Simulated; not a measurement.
**CsI (Pm-3m): how far a G0W0 gap depends on its settings**

Aim: test how the G0W0 gap of the published phase of CsI (Pm-3m) moves with the number of bands, the screening cutoff and the other choices.

Program: an electronic-structure code. G0W0, plane waves. Spin-unpolarised throughout; all numbers are computed.

### 1 The system as given

The cell was relaxed beforehand with r2SCAN.

Space group Pm-3m (No. 221), cubic; conventional cell a = 4.608 Å, 48.93 Å³ an atom. Near Cs stand 8 I at 3.99 Å; near I stand 8 Cs at 3.99 Å.

Structure file:

```cif
data_structure
_symmetry_space_group_name_H-M 'Pm-3m'
_symmetry_Int_Tables_number 221
_cell_length_a 4.6081
_cell_length_b 4.6081
_cell_length_c 4.6081
_cell_angle_alpha 90.000
_cell_angle_beta 90.000
_cell_angle_gamma 90.000
_cell_volume 97.85
loop_
_atom_site_label
_atom_site_type_symbol
_atom_site_symmetry_multiplicity
_atom_site_Wyckoff_symbol
_atom_site_fract_x
_atom_site_fract_y
_atom_site_fract_z
_atom_site_occupancy
Cs1 Cs 1 a 0.00000 0.00000 0.00000 1
I1 I 1 b 0.50000 0.50000 0.50000 1
```

### 2 From PBE, 120 empty bands, 150 eV

The input, input.yaml:

```yaml
crystal:
  lattice:
    - [4.6080831759, 0.0, 0.0]
    - [0.0, 4.6080831759, 0.0]
    - [0.0, 0.0, 4.6080831759]
  atoms:
    - { symbol: Cs, position: [0.0, 0.0, 0.0] }
    - { symbol: I, position: [0.5, 0.5, 0.5] }
kpoints:
  mp_grid: { grid: [2, 2, 2] }
hamiltonian:
  xc: pbe
scf:
  occupations: { method: fixed }
gw:
  n_empty_bands: 120
  ecut_chi: 150
  qp_bands: [v1, c1]
  qp_kpoints: band_edges
  screening: { model: contour_deformation }
```

On the command line:

```console
> dft run input.yaml --threads 4 --pin off --max-ram 3686MiB --backend cpu --events-out ev --progress --plain --runs-dir out
```

The program printed:

```text
Warning: RAYON_NUM_THREADS=4 ignored (pool sized by the plan → 4); use --threads N
Engine: dft, aarch64-unknown-linux-gnu
Pseudopotentials: kind: paw
Pseudopotential: Cs, paw, valence charge 9, recommended cutoff 420 eV (normal), Cs.paw
Pseudopotential: I, paw, valence charge 17, recommended cutoff 420 eV (normal), I.paw
Functional definition: PBE
  parameter kappa = 0.804
  parameter beta = 0.06672455060314922
  exchange = pbe_x(kappa = kappa, mu = beta*pi^2/3)
  correlation = pbe_c(beta = beta)
Crystal: 2 atoms, lattice volume = 97.850 Å³
Basis set: ecut = 420 eV, 1935 PW (Γ)
Bands: 17, of which v1, the nominal top of the filled ones, is band 13 counted from 1 (12 counted from 0)
Symmetry: 48 space group operations
Space group: Pm-3m (ITA 221), of the structure as read, at distance tolerance 4.6e-5 Å
k-points: 4 of 8
Non-local potential: Cs, projectors of the file, l = 0: 3, l = 1: 2, l = 2: 2, l = 3: 2
Non-local potential: I, projectors of the file, l = 0: 2, l = 1: 2, l = 2: 2, l = 3: 2
PAW form: soft (Blöchl's): semilocal exchange-correlation on the pseudo side does not see the compensation charge
PAW one-centre angular grid: Cs, 194 points (default); XC on 64 Gauss nodes
PAW one-centre angular grid: I, 590 points (default); XC on 64 Gauss nodes
Initial density: superposition of atomic densities (neutral atoms: chi_scale 0, normalization atom), corrected by the library's trained network
Initial wavefunctions: pseudopotential atomic-orbital guess
Functional: x = pbe(κ = 0.804, μ = 0.2195149727645171), c = pbe(β = 0.06672455060314922)
SCF iter   1: F=—  HF=-13186.549713 eV  |F-HF|=—  |Δ(HF+E_count)|=         —  Δρ=1.89e-3  dr2=9.81e-3  ethr=1.77e-3  ⟨swp⟩=5.2  Hψ=310  notcnv=0  defer=6
preconditioner: auto → Resta (q_TF=auto, 2.188 Å⁻¹)  ε∞=2.7  [insulator: Δε(μ)=3.813 eV  Ē_g=10.747 eV  n_scr=18 (ndim 8)  ℏωp=14.0 eV  f_vac=0.030  ε∞_Penn≈2.7]
SCF iter   2: F=—  HF=-13186.547301 eV  |F-HF|=—  |Δ(HF+E_count)|=   2.41e-3  Δρ=7.98e-4  dr2=1.63e-3  ethr=3.77e-5  ⟨swp⟩=3.2  Hψ=152  notcnv=0  defer=7
SCF iter   3: F=—  HF=-13186.546939 eV  |F-HF|=—  |Δ(HF+E_count)|=   3.61e-4  Δρ=2.61e-4  dr2=1.02e-4  ethr=6.25e-6  ⟨swp⟩=2.5  Hψ=103  notcnv=0  defer=7
SCF iter   4: F=—  HF=-13186.546969 eV  |F-HF|=—  |Δ(HF+E_count)|=   2.95e-5  Δρ=9.93e-5  dr2=9.17e-6  ethr=3.91e-7  ⟨swp⟩=2.0  Hψ=97  notcnv=0  defer=6
iter 5 did not close the SCF: its close was put off for the readings that it lacked (scf_convergence_deferred on its scf_iter line)
SCF iter   5: F=-13186.546983 eV  HF=-13186.546983 eV  |F-HF|=2.98e-7  |Δ(HF+E_count)|=   1.38e-5  Δρ=8.53e-6  dr2=6.06e-8  ethr=3.53e-8  ⟨swp⟩=2.0  Hψ=94  notcnv=0  defer=6
SCF iter   6: F=-13186.546983 eV  HF=-13186.546983 eV  |F-HF|=3.03e-8  |Δ(HF+E_count)|=   2.96e-7  Δρ=3.04e-6  dr2=5.94e-9  ethr=2.33e-10  ⟨swp⟩=4.8  Hψ=373  notcnv=0
SCF 1 converged in 6 iterations: F = -13186.546983 eV  dr2 = 5.94e-9
NSCF: frozen V_eff on 4 k-points
G₀W₀ screening: q 1/4
G₀W₀ screening: q 2/4
G₀W₀ screening: q 3/4
G₀W₀ screening: q 4/4
G₀W₀ self-energy: k 1/4
G₀W₀ self-energy: k 2/4
G₀W₀ self-energy: k 3/4
G₀W₀ self-energy: k 4/4
SCF converged after 6 iterations
Free energy (F): -13186.546983 eV
Harris-Foulkes:  -13186.546983 eV  (|F-HF|=3.03e-8)
Internal energy: -13186.546983 eV  (E = F + TS)
E sigma→0 (E₀):  -13186.546983 eV
Fermi energy:    3.843283 eV
--- Per-component energies (eV) ---
  E_band       = -437.715423
  E_kinetic    = 332.235786
  E_local      = -2481.443937  (includes V_loc(G=0)·N_el)
  E_nonlocal   = -59.762454
  E_hartree    = 1233.286299
  E_xc         = -303.083188
  E_vxc        = -255.982487  (∫ρ·V_xc dr)
  E_paw        = -9884.127587  (= ΣΔE_a)
  E_vpaw       = -439.335152  (= ΣTr[D̂ρ^β])
  E_aug_tail   = -0.000013  (compensation charges beyond the density's cutoff)
  E_ewald      = -2023.651890
  E_smearing   = -0.000000  (= −TS)
  E_closure    = 0.000000  (closes the sum)
  Σ components = -13186.546983   (vs F -13186.546983, Δ=0.00e0)
--- Band table (eV) ---
  k-point 0: bands = ["-38.9319", "-38.9319", "-38.9319", "-38.9315", "-38.9315", "-16.7033", "-6.7401", "-3.4082", "-3.4082", "-3.4082", "3.7502", "3.7502", "3.7502", "7.5839", "7.9945", "7.9945", "11.4546"]
  k-point 1: bands = ["-38.9319", "-38.9319", "-38.9319", "-38.9315", "-38.9313", "-16.6817", "-6.7533", "-3.5323", "-3.3523", "-3.3523", "2.3357", "3.6152", "3.6152", "8.9566", "10.1816", "10.3927", "10.5607"]
  k-point 2: bands = ["-38.9319", "-38.9319", "-38.9319", "-38.9314", "-38.9312", "-16.6620", "-6.5794", "-3.7380", "-3.7380", "-3.3168", "2.9966", "2.9966", "3.8433", "8.0148", "8.6966", "9.8530", "9.8530"]
  k-point 3: bands = ["-38.9319", "-38.9319", "-38.9319", "-38.9312", "-38.9312", "-16.6435", "-6.4822", "-3.6406", "-3.6406", "-3.6406", "2.5940", "2.5940", "2.5940", "10.8731", "10.8731", "10.8731", "11.5135"]
--- G₀W₀: contour deformation, 6 samples at zero and on the imaginary axis and 1 off it, 8 q-points, 120 empty bands' worth ---
  eigenvalues of the whole cell's RPA ε∞ on this k-mesh (on a slab, of 1 + 4πα/V) = 3.8096, 3.8096, 3.8096; static W/v taken at q = 0 is 0.262496
  bands read: the sum over 133 bands ends inside a degenerate multiplet in 2 slots, whose members it reads at an even weight; the widest, k=3: bands 132 to 134 (counted from 1) at 2/3 each
  gw.qp_kpoints: band_edges: 4 of 4 stored k-points solved, in 1 pass; an edge of the gap read off the rows below is read off those points alone
    ik  band        ε_KS         Σx   Σc(E_QP)       V_xc       Z   E_QP_lin       E_QP  E_QP is
     0    13      3.7502   -17.4849     2.1885   -14.1261  0.7833     2.5560     2.5799  root
     0    14      7.5839    -4.6326    -3.5186    -8.6246  0.8201     8.0605     8.0573  root
     1    13      3.6152   -17.0746     2.1968   -13.6883  0.7824     2.4005     2.4256  root
     1    14      8.9566    -3.6975    -3.6956    -7.9665  0.8081     9.5357     9.5300  root
     2    13      3.8433   -17.5208     2.2005   -14.1546  0.7829     2.6538     2.6775  root
     2    14      8.0148    -3.8335    -3.4098    -7.7059  0.8176     8.4805     8.4774  root
     3    13      2.5940   -15.7407     2.2509   -12.1787  0.7784     1.2493     1.2829  root
     3    14     10.8731    -4.7147    -3.5747    -8.8413  0.8076    11.4301    11.4250  root
```

Run time: 6.5 s. Hardware: 4 threads of Arm Neoverse N1, shared host; peak memory 0.46 GiB.

With 120 empty bands and 150 eV for the screening, the 2×2×2 mesh shows 3.74 eV for PBE and 5.38 eV for the quasiparticles (+1.64 eV). The renormalisation factors Z of the two edge bands lie between 0.78 and 0.82.

### 3 From PBE, 90 empty bands, 110 eV

Edit input.yaml of step 2 so:

```diff
@@ -15,6 +15,6 @@
 gw:
-  n_empty_bands: 120
-  ecut_chi: 150
+  n_empty_bands: 90
+  ecut_chi: 110
   qp_bands: [v1, c1]
   qp_kpoints: band_edges
-  screening: { model: contour_deformation }
+  screening: { model: godby_needs }
```

On the command line:

```console
> dft run input.yaml --threads 4 --pin off --max-ram 3686MiB --backend cpu --events-out ev --progress --plain --runs-dir out
```

The program printed:

```text
Warning: RAYON_NUM_THREADS=4 ignored (pool sized by the plan → 4); use --threads N
[... 9 set-up lines as earlier in the session ...]
Crystal: 2 atoms, lattice volume = 97.850 Å³
Basis set: ecut = 420 eV, 1935 PW (Γ)
Bands: 17, of which v1, the nominal top of the filled ones, is band 13 counted from 1 (12 counted from 0)
[... 2 set-up lines as earlier in the session ...]
k-points: 4 of 8
[... 8 set-up lines as earlier in the session ...]
SCF iter   1: F=—  HF=-13186.549713 eV  |F-HF|=—  |Δ(HF+E_count)|=         —  Δρ=1.89e-3  dr2=9.81e-3  ethr=1.77e-3  ⟨swp⟩=5.2  Hψ=310  notcnv=0  defer=6
preconditioner: auto → Resta (q_TF=auto, 2.188 Å⁻¹)  ε∞=2.7  [insulator: Δε(μ)=3.813 eV  Ē_g=10.747 eV  n_scr=18 (ndim 8)  ℏωp=14.0 eV  f_vac=0.030  ε∞_Penn≈2.7]
SCF iter   2: F=—  HF=-13186.547301 eV  |F-HF|=—  |Δ(HF+E_count)|=   2.41e-3  Δρ=7.98e-4  dr2=1.63e-3  ethr=3.77e-5  ⟨swp⟩=3.2  Hψ=152  notcnv=0  defer=7
SCF iter   3: F=—  HF=-13186.546939 eV  |F-HF|=—  |Δ(HF+E_count)|=   3.61e-4  Δρ=2.61e-4  dr2=1.02e-4  ethr=6.25e-6  ⟨swp⟩=2.5  Hψ=103  notcnv=0  defer=7
SCF iter   4: F=—  HF=-13186.546969 eV  |F-HF|=—  |Δ(HF+E_count)|=   2.95e-5  Δρ=9.93e-5  dr2=9.17e-6  ethr=3.91e-7  ⟨swp⟩=2.0  Hψ=97  notcnv=0  defer=6
iter 5 did not close the SCF: its close was put off for the readings that it lacked (scf_convergence_deferred on its scf_iter line)
SCF iter   5: F=-13186.546983 eV  HF=-13186.546983 eV  |F-HF|=2.98e-7  |Δ(HF+E_count)|=   1.38e-5  Δρ=8.53e-6  dr2=6.06e-8  ethr=3.53e-8  ⟨swp⟩=2.0  Hψ=94  notcnv=0  defer=6
SCF iter   6: F=-13186.546983 eV  HF=-13186.546983 eV  |F-HF|=3.03e-8  |Δ(HF+E_count)|=   2.96e-7  Δρ=3.04e-6  dr2=5.94e-9  ethr=2.33e-10  ⟨swp⟩=4.8  Hψ=373  notcnv=0
SCF 1 converged in 6 iterations: F = -13186.546983 eV  dr2 = 5.94e-9
NSCF: frozen V_eff on 4 k-points
G₀W₀ screening: q 1/4
G₀W₀ screening: q 2/4
G₀W₀ screening: q 3/4
G₀W₀ screening: q 4/4
G₀W₀ self-energy: k 1/4
G₀W₀ self-energy: k 2/4
G₀W₀ self-energy: k 3/4
G₀W₀ self-energy: k 4/4
SCF converged after 6 iterations
Free energy (F): -13186.546983 eV
Harris-Foulkes:  -13186.546983 eV  (|F-HF|=3.03e-8)
Internal energy: -13186.546983 eV  (E = F + TS)
E sigma→0 (E₀):  -13186.546983 eV
Fermi energy:    3.843283 eV
--- Per-component energies (eV) ---
  E_band       = -437.715423
  E_kinetic    = 332.235786
  E_local      = -2481.443937  (includes V_loc(G=0)·N_el)
  E_nonlocal   = -59.762454
  E_hartree    = 1233.286299
  E_xc         = -303.083188
  E_vxc        = -255.982487  (∫ρ·V_xc dr)
  E_paw        = -9884.127587  (= ΣΔE_a)
  E_vpaw       = -439.335152  (= ΣTr[D̂ρ^β])
  E_aug_tail   = -0.000013  (compensation charges beyond the density's cutoff)
  E_ewald      = -2023.651890
  E_smearing   = -0.000000  (= −TS)
  E_closure    = 0.000000  (closes the sum)
  Σ components = -13186.546983   (vs F -13186.546983, Δ=0.00e0)
--- Band table (eV) ---
  k-point 0: bands = ["-38.9319", "-38.9319", "-38.9319", "-38.9315", "-38.9315", "-16.7033", "-6.7401", "-3.4082", "-3.4082", "-3.4082", "3.7502", "3.7502", "3.7502", "7.5839", "7.9945", "7.9945", "11.4546"]
  k-point 1: bands = ["-38.9319", "-38.9319", "-38.9319", "-38.9315", "-38.9313", "-16.6817", "-6.7533", "-3.5323", "-3.3523", "-3.3523", "2.3357", "3.6152", "3.6152", "8.9566", "10.1816", "10.3927", "10.5607"]
  k-point 2: bands = ["-38.9319", "-38.9319", "-38.9319", "-38.9314", "-38.9312", "-16.6620", "-6.5794", "-3.7380", "-3.7380", "-3.3168", "2.9966", "2.9966", "3.8433", "8.0148", "8.6966", "9.8530", "9.8530"]
  k-point 3: bands = ["-38.9319", "-38.9319", "-38.9319", "-38.9312", "-38.9312", "-16.6435", "-6.4822", "-3.6406", "-3.6406", "-3.6406", "2.5940", "2.5940", "2.5940", "10.8731", "10.8731", "10.8731", "11.5135"]
--- G₀W₀: ω_p = 19.1410 eV, 8 q-points, 90 empty bands' worth ---
  eigenvalues of the whole cell's RPA ε∞ on this k-mesh (on a slab, of 1 + 4πα/V) = 3.8101, 3.8101, 3.8101; static W/v taken at q = 0 is 0.262458
  GN-PPA: 218266/553481 pairs with Re ω̃² < 0 across q-mesh
  bands read: the sum over 103 bands ends inside a degenerate multiplet in 1 slot, whose members it reads at an even weight; the widest, k=0: bands 103 to 105 (counted from 1) at 1/3 each
  gw.qp_kpoints: band_edges: 4 of 4 stored k-points solved, in 1 pass; an edge of the gap read off the rows below is read off those points alone
    ik  band        ε_KS         Σx   Σc(E_QP)       V_xc       Z   E_QP_lin       E_QP  E_QP is
     0    13      3.7502   -17.4849     2.2724   -14.1261  0.8012     2.6530     2.6638  root
     0    14      7.5839    -4.6326    -3.4435    -8.6246  0.8367     8.1347     8.1324  root
     1    13      3.6152   -17.0746     2.2722   -13.6883  0.8004     2.4906     2.5010  root
     1    14      8.9566    -3.6975    -3.6128    -7.9665  0.8291     9.6176     9.6128  root
     2    13      3.8433   -17.5208     2.2865   -14.1546  0.8009     2.7527     2.7635  root
     2    14      8.0148    -3.8335    -3.3482    -7.7059  0.8351     8.5412     8.5391  root
     3    13      2.5940   -15.7407     2.2920   -12.1787  0.7983     1.3103     1.3240  root
     3    14     10.8731    -4.7147    -3.4776    -8.8413  0.8286    11.5231    11.5221  root
```

Wall time 3.9 s (4 threads of Arm Neoverse N1, shared host); peak memory 0.4 GiB.

On its 2×2×2 mesh the gap goes from 3.74 eV (PBE) to 5.37 eV, a shift of +1.63 eV, with 90 empty bands and a screening cutoff of 110 eV. The renormalisation factors Z of the two edge bands lie between 0.80 and 0.84.

### 4 From LDA, 30 empty bands, 10 eV

Edit input.yaml of step 3 so:

```diff
@@ -11,3 +11,3 @@
 hamiltonian:
-  xc: pbe
+  xc: lda
 scf:
@@ -15,6 +15,6 @@
 gw:
-  n_empty_bands: 90
-  ecut_chi: 110
+  n_empty_bands: 30
+  ecut_chi: 10
   qp_bands: [v1, c1]
   qp_kpoints: band_edges
-  screening: { model: godby_needs }
+  screening: { model: contour_deformation }
```

On the command line:

```console
> dft run input.yaml --threads 4 --pin off --max-ram 3686MiB --backend cpu --events-out ev --progress --plain --runs-dir out
```

The program printed:

```text
Warning: RAYON_NUM_THREADS=4 ignored (pool sized by the plan → 4); use --threads N
[... 4 set-up lines as earlier in the session ...]
Functional definition: SPW92
  exchange = slater_x
  correlation = pw_c
Crystal: 2 atoms, lattice volume = 97.850 Å³
Basis set: ecut = 420 eV, 1935 PW (Γ)
Bands: 17, of which v1, the nominal top of the filled ones, is band 13 counted from 1 (12 counted from 0)
[... 2 set-up lines as earlier in the session ...]
k-points: 4 of 8
[... 3 set-up lines as earlier in the session ...]
PAW frozen core: Cs, regenerated for the run's functional, and the local potential with it (the file was generated under x = pbe(κ = 0.804, μ = 0.2195149727645171), c = pbe(β = 0.06672455060314922))
PAW frozen core: I, regenerated for the run's functional, and the local potential with it (the file was generated under x = pbe(κ = 0.804, μ = 0.2195149727645171), c = pbe(β = 0.06672455060314922))
[... 4 set-up lines as earlier in the session ...]
Functional: x = slater, c = lda
SCF iter   1: F=—  HF=-12863.610386 eV  |F-HF|=—  |Δ(HF+E_count)|=         —  Δρ=3.57e-3  dr2=8.80e-3  ethr=1.77e-3  ⟨swp⟩=5.2  Hψ=310  notcnv=0  defer=6
preconditioner: auto → Resta (q_TF=auto, 2.188 Å⁻¹)  ε∞=2.8  [insulator: Δε(μ)=3.415 eV  Ē_g=10.546 eV  n_scr=18 (ndim 8)  ℏωp=14.0 eV  f_vac=0.030  ε∞_Penn≈2.8]
SCF iter   2: F=—  HF=-12863.607616 eV  |F-HF|=—  |Δ(HF+E_count)|=   2.77e-3  Δρ=1.74e-3  dr2=1.60e-3  ethr=3.38e-5  ⟨swp⟩=2.5  Hψ=136  notcnv=0  defer=7
SCF iter   3: F=—  HF=-12863.607143 eV  |F-HF|=—  |Δ(HF+E_count)|=   4.72e-4  Δρ=2.55e-4  dr2=6.08e-5  ethr=6.14e-6  ⟨swp⟩=2.8  Hψ=130  notcnv=0  defer=6
SCF iter   4: F=—  HF=-12863.607129 eV  |F-HF|=—  |Δ(HF+E_count)|=   1.46e-5  Δρ=9.00e-5  dr2=9.10e-6  ethr=2.34e-7  ⟨swp⟩=2.0  Hψ=120  notcnv=0  defer=6
SCF iter   5: F=—  HF=-12863.607130 eV  |F-HF|=—  |Δ(HF+E_count)|=   1.56e-6  Δρ=1.83e-5  dr2=2.71e-7  ethr=3.50e-8  ⟨swp⟩=3.0  Hψ=124  notcnv=0  defer=6
SCF iter   6: F=-12863.607130 eV  HF=-12863.607130 eV  |F-HF|=7.29e-10  |Δ(HF+E_count)|=   3.06e-8  Δρ=2.68e-6  dr2=8.54e-9  ethr=3.85e-10  ⟨swp⟩=7.2  Hψ=320  notcnv=0
SCF 1 converged in 6 iterations: F = -12863.607130 eV  dr2 = 8.54e-9
NSCF: frozen V_eff on 4 k-points
G₀W₀ screening: q 1/4
G₀W₀ screening: q 2/4
G₀W₀ screening: q 3/4
G₀W₀ screening: q 4/4
G₀W₀ self-energy: k 1/4
G₀W₀ self-energy: k 2/4
G₀W₀ self-energy: k 3/4
G₀W₀ self-energy: k 4/4
SCF converged after 6 iterations
Free energy (F): -12863.607130 eV
Harris-Foulkes:  -12863.607130 eV  (|F-HF|=7.29e-10)
Internal energy: -12863.607130 eV  (E = F + TS)
E sigma→0 (E₀):  -12863.607130 eV
Fermi energy:    3.570325 eV
--- Per-component energies (eV) ---
  E_band       = -444.870122
  E_kinetic    = 332.921696
  E_local      = -2489.418626  (includes V_loc(G=0)·N_el)
  E_nonlocal   = -52.427066
  E_hartree    = 1232.242615
  E_xc         = -300.495229
  E_vxc        = -255.827839  (∫ρ·V_xc dr)
  E_paw        = -9563.830452  (= ΣΔE_a)
  E_vpaw       = -444.605539  (= ΣTr[D̂ρ^β])
  E_aug_tail   = 0.000050  (compensation charges beyond the density's cutoff)
  E_ewald      = -2023.651890
  E_core_change = 1.051771  (= ΣΔE_core)
  E_smearing   = -0.000000  (= −TS)
  E_closure    = 0.000000  (closes the sum)
  Σ components = -12863.607130   (vs F -12863.607130, Δ=0.00e0)
--- Band table (eV) ---
  k-point 0: bands = ["-39.1850", "-39.1850", "-39.1850", "-39.1845", "-39.1845", "-17.0142", "-7.1234", "-3.6419", "-3.6419", "-3.6419", "3.4733", "3.4733", "3.4733", "6.9211", "7.4869", "7.4869", "11.1037"]
  k-point 1: bands = ["-39.1850", "-39.1850", "-39.1850", "-39.1845", "-39.1843", "-16.9919", "-7.1333", "-3.7860", "-3.5827", "-3.5827", "1.9853", "3.3308", "3.3308", "8.4472", "9.6072", "9.8648", "10.0932"]
  k-point 2: bands = ["-39.1851", "-39.1850", "-39.1850", "-39.1844", "-39.1842", "-16.9717", "-6.9619", "-3.9930", "-3.9930", "-3.5449", "2.6989", "2.6989", "3.5703", "7.4632", "8.1941", "9.4381", "9.4381"]
  k-point 3: bands = ["-39.1850", "-39.1850", "-39.1850", "-39.1842", "-39.1842", "-16.9526", "-6.8648", "-3.8892", "-3.8892", "-3.8892", "2.2725", "2.2725", "2.2725", "10.3544", "10.3544", "10.3544", "11.1006"]
--- G₀W₀: contour deformation, 5 samples at zero and on the imaginary axis and 1 off it, 8 q-points, 30 empty bands' worth ---
  eigenvalues of the whole cell's RPA ε∞ on this k-mesh (on a slab, of 1 + 4πα/V) = 4.7897, 4.7897, 4.7897; static W/v taken at q = 0 is 0.208782
  bands read: the sum over 43 bands ends inside a degenerate multiplet in 4 slots, whose members it reads at an even weight; the widest, k=0: bands 42 to 44 (counted from 1) at 2/3 each
  gw.qp_kpoints: band_edges: 4 of 4 stored k-points solved, in 1 pass; an edge of the gap read off the rows below is read off those points alone
    ik  band        ε_KS         Σx   Σc(E_QP)       V_xc       Z   E_QP_lin       E_QP  E_QP is
     0    13      3.4733   -17.5066     2.6359   -14.4112  0.8102     3.0104     3.0139  root
     0    14      6.9211    -4.6871    -3.3679    -9.2672  0.8225     8.1577     8.1332  root
     1    13      3.3308   -17.0660     2.6499   -13.9489  0.8076     2.8599     2.8636  root
     1    14      8.4472    -3.5749    -3.5675    -8.2993  0.8127     9.6307     9.6041  root
     2    13      3.5703   -17.5455     2.6625   -14.4361  0.8105     3.1202     3.1235  root
     2    14      7.4632    -3.7936    -3.3039    -8.1638  0.8210     8.5483     8.5295  root
     3    13      2.2725   -15.6612     2.6273   -12.4075  0.7979     1.6388     1.6460  root
     3    14     10.3544    -4.7562    -3.4286    -9.3659  0.8141    11.5628    11.5355  root
```

It took 1.6 s on 4 threads of Arm Neoverse N1, shared host; peak memory 0.32 GiB.

The run ends with 5.01 eV on its mesh, which is not to be quoted. The screening cutoff is far too low to describe local fields.

[end of part 1 of 2]
